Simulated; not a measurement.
Input and command of a calculation (plane waves; scalar-relativistic PAW potentials unless the input names others):

```yaml
crystal:
  lattice:
    - [2.7606656158, 0.0, 0.0]
    - [-1.3803328079, 2.3908065546, 0.0]
    - [0.0, 0.0, 4.98381936]
  atoms:
    - { symbol: Pt, position: [0.6666666667, 0.3333333333, 0.75] }
    - { symbol: Pt, position: [0.3333333333, 0.6666666667, 0.25] }
basis:
  ecutwfc: 420
kpoints:
  mp_grid: { grid: [18, 18, 10] }
hamiltonian:
  xc: pbesol
scf:
  occupations: { method: methfessel_paxton, width: 1.0 }
  max_iter: 50
output:
  forces: true
  eigenvalues: true
  stress: true
```

```bash
dft run input.yaml --threads 1 --pin off --max-ram 2560MiB --backend cpu --events-out ev --progress --plain --runs-dir out
```

Abridged log:
```
band count auto-derived: 24 (N_el = 36.0; filled up to band 18; 22 by the electrons, moments and atoms)
Pseudopotentials: kind: paw
Pseudopotential: Pt, paw, valence charge 18, recommended cutoff 420 eV (normal)
Functional definition: PBEsol
Crystal: 2 atoms, lattice volume = 32.894 Å³
Basis set: ecut = 420 eV, 659 PW (Γ), exchange–correlation on 40×40×72 points (8 copies of the dense FFT grid, shifted against one another)
Bands: 24, of which v1, the nominal top of the filled ones, is band 18 counted from 1 (17 counted from 0)
Symmetry: 24 space group operations
Space group: P63/mmc (ITA 194), of the structure as read, at distance tolerance 3.2e-5 Å
k-points: 222 of 3240
Initial density: superposition of atomic densities (neutral atoms: chi_scale 0, normalization atom), corrected by the library's trained network
Initial wavefunctions: pseudopotential atomic-orbital guess
Functional: x = pbesol(κ = 0.804, μ = 0.12345679), c = pbesol(β = 0.046)
SCF iter   1: F=—  HF=-24767.424864 eV  |F-HF|=—  |Δ(HF+E_count)|=         —  Δρ=7.64e-3  dr2=1.47e-2  ethr=1.77e-3  ⟨swp⟩=4.7  Hψ=19365  notcnv=0
SCF iter   2: F=—  HF=-24767.423507 eV  |F-HF|=—  |Δ(HF+E_count)|=   1.36e-3  S|Δr|=    0.00e0  Δρ=3.96e-3  dr2=3.87e-3  ethr=4.09e-5  ⟨swp⟩=2.4  Hψ=8930  notcnv=0
SCF iter   3: F=—  HF=-24767.422683 eV  |F-HF|=—  |Δ(HF+E_count)|=   8.23e-4  S|Δr|=    0.00e0  Δρ=5.47e-4  dr2=5.86e-5  ethr=1.08e-5  ⟨swp⟩=2.0  Hψ=7366  notcnv=0
SCF iter   4: F=—  HF=-24767.422694 eV  |F-HF|=—  |Δ(HF+E_count)|=   1.05e-5  S|Δr|=    0.00e0  Δρ=1.07e-4  dr2=2.73e-6  ethr=1.63e-7  ⟨swp⟩=1.8  Hψ=6999  notcnv=0
SCF iter   5: F=—  HF=-24767.422694 eV  |F-HF|=—  |Δ(HF+E_count)|=   5.70e-8  S|Δr|=    0.00e0  Δρ=2.83e-5  dr2=2.12e-7  ethr=7.58e-9  ⟨swp⟩=1.3  Hψ=6616  notcnv=0
SCF iter   6: F=-24767.422694 eV  HF=-24767.422694 eV  |F-HF|=2.91e-9  |Δ(HF+E_count)|=   3.02e-8  S|Δr|=    0.00e0  Δρ=8.04e-6  dr2=1.32e-8  ethr=2.78e-10  ⟨swp⟩=4.6  Hψ=18040  notcnv=0
SCF 1 converged in 6 iterations: F = -24767.422694 eV  dr2 = 1.32e-8
SCF converged after 6 iterations
Stability not checked: this state was not tested for a lower state beside it, because cold or Methfessel-Paxton smearing, or corrected tetrahedra, fill the levels in a way that the test cannot read (fill_not_monotonic; see scf.lower_state_search)
Free energy (F): -24767.422694 eV
Harris-Foulkes:  -24767.422694 eV  (|F-HF|=2.91e-9)
Internal energy: -24767.266893 eV  (E = F + TS)
E sigma→0 (E₀):  -24767.383744 eV
Entropy (-TS):   -0.155801 eV (-77.901 meV/atom)
Fermi energy:    20.658911 eV
--- Forces (eV/Å), atoms counted from 1 ---
  atom   1  Pt     0.00000000     0.00000000     0.00000000
  atom   2  Pt     0.00000000     0.00000000     0.00000000
--- Stress (GPa, compression-positive) ---
      -14.057107       0.000000       0.000000
        0.000000     -14.057107       0.000000
        0.000000       0.000000     -22.500641
  P = ⅓ Tr σ = -16.8716 GPa (-168.716 kbar)
```

**Question.** Find the fault.

**Answer.** The fault is a smearing of electronvolts (scf.occupations: {"method": "gaussian", "width": 0.15} → {"method": "methfessel_paxton", "width": 1.0}, the first being the value of the sound run). Setting it back cures it. The run converged all the same, with an energy at zero smearing 21.62 meV/atom below the reference's, pressure -16.87 GPa, largest force 0.000 eV/Å, no gap on the mesh, so convergence alone doesn't show that an input is right. A reference run from the same start on usual settings converged with pressure -17.35 GPa, largest force 0.000 eV/Å, no gap on the mesh.

Time: 12 s on 1 thread of Intel(R) Xeon(R) Processor @ 2.50GHz (Skylake/Cascade Lake), on a shared host, peak memory 0.41 GiB.